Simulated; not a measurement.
# FeClO: single run

Input:

```yaml
crystal:
  lattice:
    - [3.79521233, 0.0, 0.0]
    - [0.0, 7.74223315, 0.0]
    - [0.0, 0.0, 3.33978685]
  atoms:
    - { symbol: Fe, position: [0.0, 0.097, 0.5], spin: 3.7 }
    - { symbol: Fe, position: [0.5, 0.903, 0.0], spin: -3.7 }
    - { symbol: Cl, position: [0.0, 0.305, 0.0] }
    - { symbol: Cl, position: [0.5, 0.695, 0.5] }
    - { symbol: O, position: [0.0, 0.917, 0.0] }
    - { symbol: O, position: [0.5, 0.083, 0.5] }
kpoints:
  mp_grid: { grid: [5, 3, 5], shift: [0, 0, 0] }
magnetization:
  spin_polarized: true
scf:
  occupations: { method: fermi_dirac }
  lower_state_search: standard
hamiltonian:
  pseudopotentials: { kind: paw }
  xc: pbe
  hubbard:
    projectors: all-electron-ortho-atomic
    sites: [{ species: Fe, l: d, u_eff: 2.36 }]
basis:
  ecutwfc: 420
output:
  forces: true
  stress: true
  eigenvalues: true
  write_density: true
  write_potential: true
  elf: true
  volumetric_format: npy
```

Run with:

```bash
dft run input.yaml --threads 1 --pin off --max-ram 2560MiB --backend cpu --events-out ev --progress --plain --runs-dir out
```

Origin of the cell: a database entry, scaled a little.

The smearing width isn't typed, so it takes its default of 0.1 eV.

Output (shortened):

```
Fe: projections on atomic orbitals take those of the free atom [Ne] 3s2 3p6 3d6 4s2, of charge +0.00 (hamiltonian.pseudopotentials.projection_atoms); the dataset's partial waves leave at most […]
Cl: projections on atomic orbitals take those of the free atom [Ne] 3s2 3p5, of charge +0.00 (hamiltonian.pseudopotentials.projection_atoms); the dataset's partial waves leave at most 2.1e-7 […]
O: projections on atomic orbitals take those of the free atom [He] 2s2 2p4, of charge +0.00 (hamiltonian.pseudopotentials.projection_atoms); the dataset's partial waves leave at most 1.9e-8 o […]
Pseudopotentials: kind: paw
Pseudopotential: Fe, paw, valence charge 16, recommended cutoff 420 eV (normal), Fe.paw
Pseudopotential: Cl, paw, valence charge 7, recommended cutoff 420 eV (normal), Cl.paw
Pseudopotential: O, paw, valence charge 6, recommended cutoff 420 eV (normal), O.paw
Functional definition: PBE
  exchange = pbe_x(kappa = kappa, mu = beta*pi^2/3)
  correlation = pbe_c(beta = beta)
Crystal: 6 atoms, lattice volume = 98.134 Å³
Basis set: ecut = 420 eV, 1935 PW (Γ), exchange–correlation on 54×108×48 points (8 copies of the dense FFT grid, shifted against one another)
[… 13 lines left out …]
Starting moments: Σ|m| = 7.4 μB on 2 of 6 sites
Starting magnetic order: antiferromagnet; an inversion exchanges its spin sublattices: spin-degenerate at every k-point
Functional: x = pbe(κ = 0.804, μ = 0.219515), c = pbe(β = 0.066725)
SCF iter   1: F=—  HF=-12255.337600 eV  Δρ=1.36e-1  dr2=7.54e1  dr2_m=4.73e0  M=-0.004 μB ∫|m|=4.794 μB  defer=28
SCF iter   2: F=—  HF=-12253.807997 eV  Δρ=8.49e-2  dr2=1.12e1  dr2_m=3.00e0  M=0.000 μB ∫|m|=8.715 μB  defer=63
SCF iter   3: F=—  HF=-12251.934522 eV  Δρ=3.50e-2  dr2=3.63e0  dr2_m=5.43e-2  M=0.000 μB ∫|m|=8.905 μB  defer=60
SCF iter   4: F=—  HF=-12252.302740 eV  Δρ=3.54e-2  dr2=1.92e0  dr2_m=6.71e-1  M=-0.006 μB ∫|m|=7.888 μB  defer=60
SCF iter   5: F=—  HF=-12252.586371 eV  Δρ=2.29e-2  dr2=1.44e0  dr2_m=8.28e-2  M=0.003 μB ∫|m|=8.921 μB  defer=58
SCF iter   6: F=—  HF=-12252.551778 eV  Δρ=8.04e-3  dr2=2.07e-1  dr2_m=6.48e-3  M=0.000 μB ∫|m|=8.837 μB  defer=58
SCF iter   7: F=—  HF=-12252.684988 eV  Δρ=5.01e-3  dr2=4.91e-2  dr2_m=7.52e-3  M=0.015 μB ∫|m|=8.790 μB  defer=56
SCF iter   8: F=—  HF=-12252.766261 eV  Δρ=3.79e-3  dr2=3.04e-2  dr2_m=3.92e-3  M=-0.006 μB ∫|m|=8.803 μB  defer=56
SCF iter   9: F=—  HF=-12252.863617 eV  Δρ=8.75e-3  dr2=1.61e-1  dr2_m=1.20e-2  M=0.035 μB ∫|m|=8.874 μB  defer=56
SCF iter  10: F=—  HF=-12252.874294 eV  Δρ=4.63e-3  dr2=2.32e-2  dr2_m=9.93e-3  M=-0.005 μB ∫|m|=8.962 μB  defer=56
SCF iter  11: F=—  HF=-12252.875612 eV  Δρ=1.70e-3  dr2=1.13e-2  dr2_m=4.82e-4  M=0.003 μB ∫|m|=8.922 μB  defer=56
SCF iter  12: F=—  HF=-12252.876445 eV  Δρ=9.85e-4  dr2=4.17e-3  dr2_m=5.95e-5  M=0.003 μB ∫|m|=8.934 μB  defer=56
SCF iter  13: F=—  HF=-12252.876483 eV  Δρ=5.74e-4  dr2=2.11e-3  dr2_m=3.65e-5  M=0.000 μB ∫|m|=8.940 μB  defer=56
SCF iter  14: F=—  HF=-12252.876330 eV  Δρ=3.44e-4  dr2=5.43e-4  dr2_m=1.51e-5  M=-0.001 μB ∫|m|=8.942 μB  defer=56
SCF iter  15: F=—  HF=-12252.876281 eV  Δρ=1.97e-4  dr2=5.01e-5  dr2_m=8.89e-6  M=-0.000 μB ∫|m|=8.944 μB  defer=56
SCF iter  16: F=—  HF=-12252.876287 eV  Δρ=7.75e-5  dr2=1.24e-5  dr2_m=1.22e-6  M=0.000 μB ∫|m|=8.944 μB  defer=56
SCF iter  17: F=—  HF=-12252.876289 eV  Δρ=6.40e-5  dr2=1.13e-5  dr2_m=4.98e-7  M=-0.000 μB ∫|m|=8.943 μB  defer=56
SCF iter  18: F=—  HF=-12252.876288 eV  Δρ=2.09e-5  dr2=1.30e-6  dr2_m=8.36e-8  M=0.000 μB ∫|m|=8.944 μB  defer=56
SCF iter  19: F=—  HF=-12252.876288 eV  Δρ=3.03e-5  dr2=1.27e-6  dr2_m=1.50e-7  M=-0.000 μB ∫|m|=8.944 μB  defer=56
SCF iter  20: F=—  HF=-12252.876288 eV  Δρ=1.11e-5  dr2=1.51e-7  dr2_m=2.53e-8  M=-0.000 μB ∫|m|=8.944 μB  defer=56
SCF iter  21: F=-12252.876288 eV  HF=-12252.876288 eV  Δρ=3.75e-6  dr2=2.35e-8  dr2_m=2.61e-9  M=-0.000 μB ∫|m|=8.944 μB
SCF 1 converged in 21 iterations: F = -12252.876288 eV  dr2 = 2.35e-8
SCF converged after 21 iterations
Magnetization: -0.0000 μB (29.0000 up, 29.0000 down)
Absolute magnetization: 8.9459 μB (∫|ρ↑−ρ↓|, with the PAW one-centre terms)
Spin contamination: 4.7562 ħ² per cell (⟨S²⟩ above its minimum at these occupations)
Per-site moments (μB) at R_I (Å): [(3.660655, 0.784038), (-3.660680, 0.784038), (0.220829, 0.956954), (-0.220824, 0.956954), (-0.069553, 0.784038), (0.069567, 0.784038)]
Free energy (F): -12252.876288 eV
Harris-Foulkes:  -12252.876288 eV  (|F-HF|=1.90e-8)
Internal energy: -12252.833196 eV  (E = F + TS)
E sigma→0 (E₀):  -12252.854742 eV
Entropy (-TS):   -0.043092 eV (-7.182 meV/atom)
Fermi energy:    6.382842 eV
--- Per-component energies (eV) ---
  E_band       = -927.615021
  E_kinetic    = 1347.238701
  E_local      = -11338.143388  (includes V_loc(G=0)·N_el)
  E_nonlocal   = 605.376856
  E_hartree    = 4928.091515
  E_xc         = -591.438559
  E_vxc        = -727.699175  (∫ρ·V_xc dr)
  E_hubbard    = 1.887476  (on-site DFT+U / exact-exchange correction)
  E_vhub       = -10.294720  (the Hubbard potential's part of the band-sum identity)
  E_paw        = -4368.248478  (= ΣΔE_a)
  E_vpaw       = -660.280847  (= ΣTr[D̂ρ^β])
  E_aug_tail   = 0.007251  (compensation charges beyond the density's cutoff)
  E_ewald      = -2837.604570
  E_smearing   = -0.043092  (= −TS)
  Σ components = -12252.876288   (vs F -12252.876288, Δ=0.00e0)
--- Forces (eV/Å), atoms counted from 1 ---
  atom   1  Fe     0.000000     0.618454     0.000000
  atom   2  Fe     0.000000    -0.618359     0.000000
  atom   3  Cl     0.000000     1.194422     0.000000
  atom   4  Cl     0.000000    -1.194425     0.000000
  atom   5  O      0.000000     1.261385     0.000000
  atom   6  O      0.000000    -1.261412     0.000000
  max |Σ_I F_I| component: 6.57e-5 eV/Å
--- Stress (GPa, compression-positive) ---
       13.363136       0.000000       0.000000
        0.000000       8.694432       0.000000
        0.000000       0.000000       6.859226
  P = ⅓ Tr σ = 9.6389 GPa (96.389 kbar)
Occupation matrices written to <dir>
```

Caveats: one start, so the magnetic state may not be the lowest; the k mesh is coarse if the cell is a metal.

The run took 16 s on 1 thread of Intel(R) Xeon(R) 6975P-C (Granite Rapids), on a shared host, peak memory 0.53 GiB, from the program's own first density.
